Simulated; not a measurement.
# Relaxing Si₁₈Ge₁₈N

Level of theory: DFT PBE, scalar-relativistic, plane waves, PAW. Run with 420 eV cutoff, 2×2×2 k-mesh, shifted by half a step, Gaussian smearing of 0.02 eV, collinear spin.

What was changed: N interstitial, charge -2, atoms relaxed at the host's cell.

In a supercell of 37 atoms the defect feels its periodic images.

Command:

```bash
dft run input.yaml --threads 4 --pin off --max-ram 10240MiB --backend cpu --events-out ev --progress --plain --runs-dir out
```

Input:

```yaml
crystal:
  lattice:
    - [5.9144535518, -3.4147113502, -6.5099937871]
    - [-5.9144535518, -3.4147113502, -6.5099937871]
    - [0.0, 6.8294227005, -6.5099937871]
  atoms:
    - { symbol: Si, position: [0.1554845008, 0.1520291372, 0.8234679443], spin: 0.1 }
    - { symbol: Si, position: [0.8245052475, 0.1526164394, 0.1526324955], spin: 0.1 }
    - { symbol: Si, position: [0.4826449425, 0.8184014504, 0.8204591783] }
    - { symbol: Si, position: [0.4906939823, 0.1573894728, 0.491532734] }
    - { symbol: Si, position: [0.1494957503, 0.821688809, 0.1541932426], spin: 0.1 }
    - { symbol: Si, position: [0.8196133581, 0.4815567052, 0.8202088918] }
    - { symbol: Si, position: [0.8197192705, 0.8182612896, 0.4834736436] }
    - { symbol: Si, position: [0.4904697258, 0.4894454406, 0.1593378742] }
    - { symbol: Si, position: [0.1585750811, 0.4890574778, 0.4909181201] }
    - { symbol: Si, position: [0.1043625198, 0.4231788712, 0.1058560607] }
    - { symbol: Si, position: [0.7628576648, 0.4322032577, 0.4340753246] }
    - { symbol: Si, position: [0.422869445, 0.1046601376, 0.1061560101] }
    - { symbol: Si, position: [0.4330416181, 0.4320113292, 0.7647495922] }
    - { symbol: Si, position: [0.1044627884, 0.1044369298, 0.4246148484] }
    - { symbol: Si, position: [0.7880969341, 0.7922655924, 0.0566695891], spin: 0.1 }
    - { symbol: Si, position: [0.7881893566, 0.0520697354, 0.7936671015], spin: 0.1 }
    - { symbol: Si, position: [0.4329048249, 0.7635130333, 0.4337747497] }
    - { symbol: Si, position: [0.0489052153, 0.7927175215, 0.7926271947], spin: 0.1 }
    - { symbol: Ge, position: [0.2793218113, 0.2791308163, 0.9447156314] }
    - { symbol: Ge, position: [0.9433080359, 0.27915284, 0.2807623061] }
    - { symbol: Ge, position: [0.5833861361, 0.9521556814, 0.9533235123] }
    - { symbol: Ge, position: [0.6226495028, 0.2679259638, 0.6235903427] }
    - { symbol: Ge, position: [0.2792759201, 0.9432227293, 0.2806640492] }
    - { symbol: Ge, position: [0.9513659108, 0.5839831059, 0.9535030102] }
    - { symbol: Ge, position: [0.9513210458, 0.9522406406, 0.5853272108] }
    - { symbol: Ge, position: [0.6218641161, 0.6210900103, 0.2706739423] }
    - { symbol: Ge, position: [0.2714768078, 0.6196725323, 0.6214135903] }
    - { symbol: Ge, position: [0.2247684815, 0.5576648829, 0.2253973989] }
    - { symbol: Ge, position: [0.8921098506, 0.5543408547, 0.5561811064] }
    - { symbol: Ge, position: [0.5577772375, 0.224033561, 0.2260193813] }
    - { symbol: Ge, position: [0.5555296172, 0.5546150533, 0.8930647329] }
    - { symbol: Ge, position: [0.2249925104, 0.223635297, 0.5592136083] }
    - { symbol: Ge, position: [0.8898070264, 0.8857458864, 0.2215647807], spin: 0.1 }
    - { symbol: Ge, position: [0.8868874809, 0.2226204205, 0.8884114962], spin: 0.1 }
    - { symbol: Ge, position: [0.5557028466, 0.8912290095, 0.5566373438] }
    - { symbol: Ge, position: [0.2183400277, 0.8810551083, 0.8912160822], spin: 0.1 }
    - { symbol: "N", position: [0.8859896966, 0.8830455912, 0.8895928067], spin: 0.1 }
  host:
    lattice:
      - [3.9429690345, 0.0, 0.0]
      - [-1.9714845173, 3.4147113502, 0.0]
      - [0.0, 0.0, 6.5099937871]
    atoms:
      - { symbol: Si, position: [0.6666666667, 0.3333333333, 0.874638644] }
      - { symbol: Si, position: [0.3333333333, 0.6666666667, 0.374638644] }
      - { symbol: Ge, position: [0.6666666667, 0.3333333333, 0.500360356] }
      - { symbol: Ge, position: [0.3333333333, 0.6666666667, 0.000360356] }
total_charge: -2
basis:
  ecutwfc: 420
  xc_grid: 2
kpoints:
  mp_grid: { grid: [2, 2, 2], shift: [0.5, 0.5, 0.5] }
hamiltonian:
  xc: pbe
scf:
  occupations: { method: gaussian, width: 0.02 }
output:
  forces: true
  stress: false
  eigenvalues: true
  populations: true
  charged_corrections:
    defect_position: [0.94047619, 0.94047619, 0.94047619]
    epsilon: [[14.1614, 0.0, 0.0], [0.0, 14.1614, 0.0], [0.0, 0.0, 15.2747]]
  write_density: true
  write_potential: true
  elf: true
  volumetric_format: npy
magnetization:
  spin_polarized: true
relax:
  adjacent_minimum: "off"
  f_tol: 0.025
  max_steps: 45
```

F is the free energy.

Steps:

```csv
step,F − F(1) (eV),largest force component (eV/Å)
1,0.0000,0.797
2,-0.1154,0.433
3,-0.1368,0.222
4,-0.1324,0.194
5,-0.1412,0.035
6,-0.1419,0.007
```

Relaxed structure:

```
CELL_PARAMETERS angstrom
5.91445 -3.41471 -6.50999
-5.91445 -3.41471 -6.50999
0.00000 6.82942 -6.50999
ATOMIC_POSITIONS crystal
Si 0.15323 0.15269 0.82385
Si 0.82230 0.15272 0.15474
Si 0.48362 0.81703 0.81920
Si 0.49059 0.15674 0.49193
Si 0.15320 0.82191 0.15469
Si 0.81779 0.48299 0.81905
Si 0.81783 0.81692 0.48504
Si 0.49051 0.48975 0.15886
Si 0.15764 0.48968 0.49179
Si 0.10229 0.42376 0.10396
Si 0.75804 0.43149 0.43360
Si 0.42404 0.10191 0.10391
Si 0.43203 0.43148 0.75983
Si 0.10225 0.10191 0.42580
Si 0.79238 0.79225 0.05447
Si 0.79227 0.05264 0.79404
Si 0.43204 0.75791 0.43356
Si 0.05262 0.79241 0.79431
Ge 0.28004 0.27967 0.94412
Ge 0.94248 0.27964 0.28168
Ge 0.58750 0.94899 0.95085
Ge 0.62496 0.26442 0.62650
Ge 0.28005 0.94215 0.28170
Ge 0.94927 0.58719 0.95091
Ge 0.94918 0.94894 0.58919
Ge 0.62473 0.62420 0.26671
Ge 0.26534 0.62408 0.62614
Ge 0.22411 0.55634 0.22541
Ge 0.89040 0.55259 0.55472
Ge 0.55664 0.22340 0.22556
Ge 0.55343 0.55272 0.89174
Ge 0.22419 0.22331 0.55828
Ge 0.88719 0.88674 0.22466
Ge 0.88721 0.22256 0.88875
Ge 0.55348 0.88962 0.55491
Ge 0.22321 0.88670 0.88870
N 0.89470 0.89461 0.89652
```

The run converged. It took 7.5 min on 4 threads of Oxide Virtual Turin-like Processor (Zen 5), on a shared host, peak memory 3.4 GiB.